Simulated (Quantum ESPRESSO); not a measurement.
# TlCl: dielectric tensor and Born charges under several settings

```xyz
2
Lattice="3.8340 0.0000 0.0000 0.0000 3.8340 0.0000 0.0000 0.0000 3.8340" Properties=species:S:1:pos:R:3 pbc="T T T"
Tl    0.0000    0.0000    0.0000
Cl    1.9170    1.9170    1.9170
```

All runs used Quantum ESPRESSO 7.5; k mesh 6 × 6 × 6, shifted; given cell; cutoff 844 eV; occupations smeared at first, fixed for the response.

```csv
level,potentials,spin,pressure (GPa),ε∞ (diagonal),Born charge of atom 1 (e)
PBE,PseudoDojo 0.4 FR PBE standard,"spin-orbit coupling, no magnetisation",1.1,5.51,2.08
PBE,PseudoDojo 0.4.1 SR PBE standard,no spin polarisation,?,?,?
```

**Question.** What stands in the row left open?

**Answer.** Pressure 1.2 GPa; ε∞ 5.27; Born charge of atom 1 2.02 e.

Timing: of two timed runs behind this (inputs of 2 atoms), the shorter needed 60 s of wall time and the longer 4.3 min, on one thread of Arm Neoverse V2. The hosts were shared with other jobs.
